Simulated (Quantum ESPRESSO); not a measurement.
# HfSeS (P3m1) in Quantum ESPRESSO: further runs, part 2 of 2

Quantum ESPRESSO 7.5.

## (3) Band structure, PBEsol

pw.in reads:

```
&CONTROL
  calculation = 'scf'
  prefix = 'pwscf'
  outdir = './tmp'
  pseudo_dir = './pseudo'
  tprnfor = .true.
  tstress = .true.
  disk_io = 'low'
/
&SYSTEM
  ibrav = 0
  celldm(1) = 8
  nat = 3
  ntyp = 3
  ecutwfc = 45
  ecutrho = 360
  nbnd = 19
  occupations = 'smearing'
  smearing = 'fd'
  degauss = 0.00367493
/
&ELECTRONS
  conv_thr = 6d-10
  electron_maxstep = 120
  mixing_beta = 0.5
/
ATOMIC_SPECIES
Hf   178.4900 hf_pbesol_v1.uspp.F.UPF
Se    78.9710 se_pbesol_v1.uspp.F.UPF
S     32.0600 s_pbesol_v1.4.uspp.F.UPF
CELL_PARAMETERS alat
  0.8744803936244   0.0000000000000   0.0000000000000
 -0.4372401968240   0.7573222359975   0.0000000000000
  0.0000000000000   0.0000000000000   1.4841817545341
ATOMIC_POSITIONS crystal
Hf     0.0000000000    0.0000000000    0.9881210900
Se     0.3333333333    0.6666666667    0.2424842600
S      0.6666666667    0.3333333333    0.7693946500
K_POINTS automatic
8 8 5 0 0 0
```

bands.in reads:

```
&CONTROL
  calculation = 'bands'
  prefix = 'pwscf'
  outdir = './tmp'
  pseudo_dir = './pseudo'
  disk_io = 'low'
  verbosity = 'high'
/
&SYSTEM
  ibrav = 0
  celldm(1) = 8
  nat = 3
  ntyp = 3
  ecutwfc = 45
  ecutrho = 360
  nbnd = 19
  occupations = 'smearing'
  smearing = 'fd'
  degauss = 0.00367493
/
&ELECTRONS
  conv_thr = 1d-08
  electron_maxstep = 120
  mixing_beta = 0.5
  diago_full_acc = .true.
  startingwfc = 'random'
/
ATOMIC_SPECIES
Hf   178.4900 hf_pbesol_v1.uspp.F.UPF
Se    78.9710 se_pbesol_v1.uspp.F.UPF
S     32.0600 s_pbesol_v1.4.uspp.F.UPF
CELL_PARAMETERS alat
  0.8744803936244   0.0000000000000   0.0000000000000
 -0.4372401968240   0.7573222359975   0.0000000000000
  0.0000000000000   0.0000000000000   1.4841817545341
ATOMIC_POSITIONS crystal
Hf     0.0000000000    0.0000000000    0.9881210900
Se     0.3333333333    0.6666666667    0.2424842600
S      0.6666666667    0.3333333333    0.7693946500
K_POINTS crystal
60
 0.0000000000  0.0000000000  0.0000000000 1
 0.0625000000  0.0000000000  0.0000000000 1
 0.1250000000  0.0000000000  0.0000000000 1
 0.1875000000  0.0000000000  0.0000000000 1
 0.2500000000  0.0000000000  0.0000000000 1
 0.3125000000  0.0000000000  0.0000000000 1
 0.3750000000  0.0000000000  0.0000000000 1
 0.4375000000  0.0000000000  0.0000000000 1
 0.5000000000  0.0000000000  0.0000000000 1
 0.4583333333  0.0833333333  0.0000000000 1
 0.4166666667  0.1666666667  0.0000000000 1
 0.3750000000  0.2500000000  0.0000000000 1
 0.3333333333  0.3333333333  0.0000000000 1
 0.2962962963  0.2962962963  0.0000000000 1
 0.2592592593  0.2592592593  0.0000000000 1
 0.2222222222  0.2222222222  0.0000000000 1
 0.1851851852  0.1851851852  0.0000000000 1
 0.1481481481  0.1481481481  0.0000000000 1
 0.1111111111  0.1111111111  0.0000000000 1
 0.0740740741  0.0740740741  0.0000000000 1
 0.0370370370  0.0370370370  0.0000000000 1
 0.0000000000  0.0000000000  0.0000000000 1
 0.0000000000  0.0000000000  0.1250000000 1
 0.0000000000  0.0000000000  0.2500000000 1
 0.0000000000  0.0000000000  0.3750000000 1
 0.0000000000  0.0000000000  0.5000000000 1
 0.0625000000  0.0000000000  0.5000000000 1
 0.1250000000  0.0000000000  0.5000000000 1
 0.1875000000  0.0000000000  0.5000000000 1
 0.2500000000  0.0000000000  0.5000000000 1
 0.3125000000  0.0000000000  0.5000000000 1
 0.3750000000  0.0000000000  0.5000000000 1
 0.4375000000  0.0000000000  0.5000000000 1
 0.5000000000  0.0000000000  0.5000000000 1
 0.4666666667  0.0666666667  0.5000000000 1
 0.4333333333  0.1333333333  0.5000000000 1
 0.4000000000  0.2000000000  0.5000000000 1
 0.3666666667  0.2666666667  0.5000000000 1
 0.3333333333  0.3333333333  0.5000000000 1
 0.3030303030  0.3030303030  0.5000000000 1
 0.2727272727  0.2727272727  0.5000000000 1
 0.2424242424  0.2424242424  0.5000000000 1
 0.2121212121  0.2121212121  0.5000000000 1
 0.1818181818  0.1818181818  0.5000000000 1
 0.1515151515  0.1515151515  0.5000000000 1
 0.1212121212  0.1212121212  0.5000000000 1
 0.0909090909  0.0909090909  0.5000000000 1
 0.0606060606  0.0606060606  0.5000000000 1
 0.0303030303  0.0303030303  0.5000000000 1
 0.0000000000  0.0000000000  0.5000000000 1
 0.5000000000  0.0000000000  0.5000000000 1
 0.5000000000  0.0000000000  0.3750000000 1
 0.5000000000  0.0000000000  0.2500000000 1
 0.5000000000  0.0000000000  0.1250000000 1
 0.5000000000  0.0000000000  0.0000000000 1
 0.3333333333  0.3333333333  0.0000000000 1
 0.3333333333  0.3333333333  0.1250000000 1
 0.3333333333  0.3333333333  0.2500000000 1
 0.3333333333  0.3333333333  0.3750000000 1
 0.3333333333  0.3333333333  0.5000000000 1
```

Potentials or basis: GBRV 1.5 PBEsol.

On the command line:

```bash
> OMP_NUM_THREADS=1 mpirun -n 2 pw.x -nk 2 -in pw.in > pw.out
> OMP_NUM_THREADS=1 mpirun -n 2 pw.x -nk 2 -in bands.in > bands.out
```

pw.out:

```text
This program is part of the open-source Quantum ESPRESSO suite
     for quantum simulation of materials; please cite
[... 13 lines left out ...]
     --------------------
     sticks:   dense  smooth     PW     G-vecs:    dense   smooth      PW
     Sum        1213     595    187                58091    20481    3309

     Using Slab Decomposition

     bravais-lattice index     =            0
     lattice parameter (alat)  =       8.0000  a.u.
     unit-cell volume          =     503.2547 (a.u.)^3
     number of atoms/cell      =            3
     number of atomic types    =            3
     number of electrons       =        24.00
     number of Kohn-Sham states=           19
     kinetic-energy cutoff     =      45.0000  Ry
     charge density cutoff     =     360.0000  Ry
     scf convergence threshold =      6.0E-10
     mixing beta               =       0.5000
     number of iterations used =            8  plain     mixing
     Exchange-correlation= SLA  PW   PSX  PSC
                           (   1   4  10   8   0   0   0)

     celldm(1)=   8.000000  celldm(2)=   0.000000  celldm(3)=   0.000000
     celldm(4)=   0.000000  celldm(5)=   0.000000  celldm(6)=   0.000000

     crystal axes: (cart. coord. in units of alat)
               a(1) = (   0.874480   0.000000   0.000000 )
               a(2) = (  -0.437240   0.757322   0.000000 )
               a(3) = (   0.000000   0.000000   1.484182 )

     reciprocal axes: (cart. coord. in units 2 pi/alat)
               b(1) = (  1.143536  0.660221 -0.000000 )
               b(2) = (  0.000000  1.320442  0.000000 )
               b(3) = (  0.000000 -0.000000  0.673772 )
[... 108 lines left out ...]

     Initial potential from superposition of free atoms

     starting charge      21.9999, renormalised to      24.0000

     negative rho (up, down):  1.157E-01 0.000E+00
     Starting wfcs are   21 randomized atomic wfcs

     Self-consistent Calculation

     iteration #  1     ecut=    45.00 Ry     beta= 0.50
     Davidson diagonalization with overlap
     ethr =  1.00E-02,  avg # of iterations =  3.6

     negative rho (up, down):  1.108E-01 0.000E+00
[... 85 lines left out ...]
     iteration # 11     ecut=    45.00 Ry     beta= 0.50
     Davidson diagonalization with overlap
     ethr =  1.34E-11,  avg # of iterations =  6.5

     negative rho (up, down):  1.133E-01 0.000E+00

     End of self-consistent calculation

          k = 0.0000 0.0000 0.0000 (  2587 PWs)   bands (ev):

   -55.5174 -24.1773 -24.0883 -24.0883  -6.5339  -5.0594   1.9565   3.8676
     3.8676   6.4708   6.8046   6.8046   8.3896   8.3896   8.9480  11.3217
    11.9610  11.9610  12.1659
[... 231 lines left out ...]
   -55.5125 -24.2350 -24.1451 -24.1373  -5.3200  -4.9937   1.9587   3.1094
     3.9680   4.3752   5.0081   5.3521   8.1501   9.9414  10.2907  11.8470
    12.6102  13.3216  13.5606

     the Fermi energy is     7.1630 ev

!    total energy              =    -226.17169312 Ry
     estimated scf accuracy    <          3.7E-10 Ry
     smearing contrib. (-TS)   =      -0.00000166 Ry
     internal energy E=F+TS    =    -226.17169146 Ry

     The total energy is F=E-TS. E is the sum of the following terms:
     one-electron contribution =     -60.15074547 Ry
     hartree contribution      =      37.38858603 Ry
     xc contribution           =    -113.05287095 Ry
     ewald contribution        =     -90.35666107 Ry

     convergence has been achieved in  11 iterations

     negative rho (up, down):  1.133E-01 0.000E+00

     Forces acting on atoms (cartesian axes, Ry/au):

     atom    1 type  1   force =     0.00000000    0.00000000   -0.00282231
     atom    2 type  2   force =     0.00000000    0.00000000    0.00134729
     atom    3 type  3   force =     0.00000000    0.00000000    0.00147502

     Total force =     0.003458     Total SCF correction =     0.000041

     Computing stress (Cartesian axis) and pressure

     negative rho (up, down):  1.133E-01 0.000E+00
          total   stress  (Ry/bohr**3)                   (kbar)     P=      -15.38
  -0.00014160  -0.00000000   0.00000000          -20.83       -0.00        0.00
  -0.00000000  -0.00014160   0.00000000           -0.00      -20.83        0.00
   0.00000000  -0.00000000  -0.00003054            0.00       -0.00       -4.49

=------------------------------------------------------------------------------=
   JOB DONE.
=------------------------------------------------------------------------------=
```

Run time: 47 s. Hardware: 2 MPI ranks of Intel Xeon 6975P-C (Granite Rapids), shared host; peak memory 0.56 GiB.

Results:

- Free energy: -3077.2226 eV
- Pressure: -1.5 GPa
- Largest force: 0.073 eV/Å
- Band gap on the k mesh: 0.75 eV, indirect (least direct gap 1.58 eV)
- Band gap along the path: 0.73 eV, indirect (least direct gap 1.58 eV)

Forces in eV/Å, atoms in the order of the input:
```
Hf   0.000  0.000 -0.073
Se   0.000  0.000  0.035
S    0.000  0.000  0.038
```

Stress tensor (GPa, compression positive):
```
-2.08  0.00  0.00
 0.00 -2.08  0.00
 0.00  0.00 -0.45
```

Levels at the corners of the path, in eV from the valence-band top:
| point | band 10 | band 11 | band 12 | band 13 | band 14 | band 15 |
| --- | --- | --- | --- | --- | --- | --- |
| Γ | -0.33 | 0.00 | 0.00 | 1.58 | 1.58 | 2.14 |
| M | -2.69 | -1.98 | -1.26 | 0.87 | 3.48 | 3.50 |
| K | -2.43 | -2.13 | -1.96 | 2.18 | 3.01 | 3.43 |
| Γ | -0.33 | 0.00 | 0.00 | 1.58 | 1.58 | 2.14 |
| A | -1.90 | -0.08 | -0.08 | 1.56 | 1.56 | 2.38 |
| L | -2.55 | -1.20 | -1.12 | 0.73 | 3.48 | 3.51 |
| H | -2.34 | -2.04 | -1.96 | 2.29 | 2.80 | 2.99 |
| A | -1.90 | -0.08 | -0.08 | 1.56 | 1.56 | 2.38 |
| L | -2.55 | -1.20 | -1.12 | 0.73 | 3.48 | 3.51 |
| M | -2.69 | -1.98 | -1.26 | 0.87 | 3.48 | 3.50 |
| K | -2.43 | -2.13 | -1.96 | 2.18 | 3.01 | 3.43 |
| H | -2.34 | -2.04 | -1.96 | 2.29 | 2.80 | 2.99 |

Caveat: spin-orbit coupling is left out, which moves the levels of the heavy elements; this functional lacks dispersion, which binds the layers, so the pressure and a relaxed spacing across them are unreliable. PBEsol gaps usually lie below the measured ones, often by a third to a half.

## (4) Band structure, r2SCAN

pw.in, as its differences from that of step 3:

```diff
@@ -14,5 +14,5 @@
   ntyp = 3
-  ecutwfc = 45
-  ecutrho = 360
-  nbnd = 19
+  ecutwfc = 70
+  nbnd = 27
+  input_dft = 'r2scan'
   occupations = 'smearing'
@@ -20,5 +20,6 @@
   degauss = 0.00367493
+  nosym = .true.
 /
 &ELECTRONS
-  conv_thr = 6d-10
+  conv_thr = 1d-08
   electron_maxstep = 120
@@ -27,5 +28,5 @@
 ATOMIC_SPECIES
-Hf   178.4900 hf_pbesol_v1.uspp.F.UPF
-Se    78.9710 se_pbesol_v1.uspp.F.UPF
-S     32.0600 s_pbesol_v1.4.uspp.F.UPF
+Hf   178.4900 Hf_ONCV_PBE-1.2.upf
+Se    78.9710 Se_ONCV_PBE-1.2.upf
+S     32.0600 S_ONCV_PBE-1.2.upf
 CELL_PARAMETERS alat
@@ -39,2 +40,2 @@
 K_POINTS automatic
-8 8 5 0 0 0
+6 6 4 0 0 0
```

bands.in, as its differences from that of step 3:

```diff
@@ -13,5 +13,5 @@
   ntyp = 3
-  ecutwfc = 45
-  ecutrho = 360
-  nbnd = 19
+  ecutwfc = 70
+  nbnd = 27
+  input_dft = 'r2scan'
   occupations = 'smearing'
@@ -19,2 +19,3 @@
   degauss = 0.00367493
+  nosym = .true.
 /
@@ -28,5 +29,5 @@
 ATOMIC_SPECIES
-Hf   178.4900 hf_pbesol_v1.uspp.F.UPF
-Se    78.9710 se_pbesol_v1.uspp.F.UPF
-S     32.0600 s_pbesol_v1.4.uspp.F.UPF
+Hf   178.4900 Hf_ONCV_PBE-1.2.upf
+Se    78.9710 Se_ONCV_PBE-1.2.upf
+S     32.0600 S_ONCV_PBE-1.2.upf
 CELL_PARAMETERS alat
```

Potentials or basis: SG15 PBE 1.2.

On the command line:

```bash
> OMP_NUM_THREADS=1 mpirun -n 2 pw.x -nk 2 -in pw.in > pw.out
> OMP_NUM_THREADS=1 mpirun -n 2 pw.x -nk 2 -in bands.in > bands.out
```

Wall time 4.5 min (2 MPI ranks of Intel Xeon 6975P-C (Granite Rapids), shared host); peak memory 0.36 GiB.

Results (log left out):

| Item | Value |
| --- | --- |
| Free energy | -6611.2406 eV |
| Pressure | -1.6 GPa |
| Largest force | 0.172 eV/Å |
| Band gap on the k mesh | 0.89 eV, indirect (least direct gap 1.64 eV) |
| Band gap along the path | 0.89 eV, indirect (least direct gap 1.64 eV) |

Forces on the atoms (eV/Å):
```
Hf   0.000  0.000 -0.058
Se   0.000  0.000 -0.114
S    0.000  0.000  0.172
```

Stress tensor (GPa, compression positive):
```
-1.90  0.00  0.00
 0.00 -1.90  0.00
 0.00  0.00 -0.98
```

Levels at the corners of the path, in eV from the valence-band top:
| point | band 17 | band 18 | band 19 | band 20 | band 21 | band 22 |
| --- | --- | --- | --- | --- | --- | --- |
| Γ | -0.32 | 0.00 | 0.00 | 1.64 | 1.64 | 2.27 |
| M | -2.78 | -2.04 | -1.33 | 1.04 | 3.44 | 3.58 |
| K | -2.53 | -2.21 | -2.05 | 2.31 | 3.10 | 3.50 |
| Γ | -0.32 | 0.00 | 0.00 | 1.64 | 1.64 | 2.27 |
| A | -1.88 | -0.09 | -0.09 | 1.62 | 1.62 | 2.58 |
| L | -2.65 | -1.26 | -1.18 | 0.89 | 3.44 | 3.59 |
| H | -2.42 | -2.15 | -2.05 | 2.39 | 2.91 | 3.11 |
| A | -1.88 | -0.09 | -0.09 | 1.62 | 1.62 | 2.58 |
| L | -2.65 | -1.26 | -1.18 | 0.89 | 3.44 | 3.59 |
| M | -2.78 | -2.04 | -1.33 | 1.04 | 3.44 | 3.58 |
| K | -2.53 | -2.21 | -2.05 | 2.31 | 3.10 | 3.50 |
| H | -2.42 | -2.15 | -2.05 | 2.39 | 2.91 | 3.11 |

Caveat: the potentials were made for another functional, which shifts forces and pressure; spin-orbit coupling is left out, which moves the levels of the heavy elements. r2SCAN opens gaps a little over a GGA but as a rule still falls short of measured ones.

## (5) Summary

```csv
level,potentials or basis,k mesh,cutoff (eV),form of the LDA correlation,SCF threshold,symmetry,gap on the mesh (eV),pressure (GPa),largest force (eV/Å)
LDA,GBRV 1.5 LDA,8 × 8 × 5,612,PZ81,6e-10 Ry,-,0.69,-3.8,0.23
PBEsol,GBRV 1.5 PBEsol,8 × 8 × 5,612,-,6e-10 Ry,-,0.75,-1.5,0.07
r2SCAN,SG15 PBE 1.2,6 × 6 × 4,952,-,1e-08 Ry,off,0.89,-1.6,0.17
```

Alike in all rows: task band structure; no spin polarisation; cell as given; smearing fermi-dirac 0.05 eV.

Caveats: spin-orbit coupling is left out, which moves the levels of the heavy elements; some levels on the path didn't converge (some runs); this functional lacks dispersion, which binds the layers, so the pressure and a relaxed spacing across them are unreliable (some runs); the potentials were made for another functional, which shifts forces and pressure (some runs).

Absolute energies hang on the potentials; compare differences alone.
